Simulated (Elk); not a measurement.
## Core levels of Tm

```
Tm
1.0
     3.56432    0.00000    0.00000
    -1.78216    3.08679    0.00000
     0.00000    0.00000    5.48957
Tm
2
Cartesian
  0.0000 2.0579 1.3724
  1.7822 1.0289 4.1172
```

Atoms are numbered in the order listed.

Structure from Materials Project entry mp-143 (possibly hypothetical), not relaxed further.

Semilocal functionals without a Hubbard term describe localised f shells poorly; where the shell is localised, the real material differs.

Runs of this kind can end on a higher state of the open shell or of the magnetic order, so this needn't be the ground state of the method.

These are results of Elk 11.2.3 with local patches, DFT, PBE, all-electron APW+lo, Dirac cores, scalar-relativistic bands, not measurements.

The runs use a Γ-centred 9×9×5 k mesh, Fermi–Dirac smearing of 0.0544 eV, R·Kmax = 8 on the mean sphere radius, lmax = 10, spin-polarised from start moments Tm1 up, Tm2 up, ending with a cell moment of 2.21 μB; no run of a second program bears this one out, and levels, gaps and moments can depend on Elk's basis and start.

Levels are Kohn–Sham eigenvalues in eV below the Fermi level. Cores are solved by the Dirac equation on point nuclei, without Breit or QED terms; the bands are scalar-relativistic. These are initial-state values: measured binding energies are usually larger (except deep s levels of the heaviest atoms), while splittings and shifts carry over better.

Q: List the core levels of Tm1.

A: 1s 59217.9, 2s 9983.6, 2p1/2 9514.8, 2p3/2 8534.6, 3s 2242.6, 3p1/2 2036.5, 3p3/2 1829.52, 3d3/2 1478.44, 3d5/2 1433.21, 4s 440.33, 4p1/2 357.49, 4p3/2 310.71, 4d3/2 174.50, 4d5/2 165.98.

Q: What are the spin–orbit splittings of the core shells of Tm1?

A: 2p 980.2 eV, 3p 207.0 eV, 3d 45.2 eV, 4p 46.8 eV, 4d 8.5 eV.

The Elk run behind this (2 atoms in its input) took 3.5 min of wall time on one thread (processor not recorded).
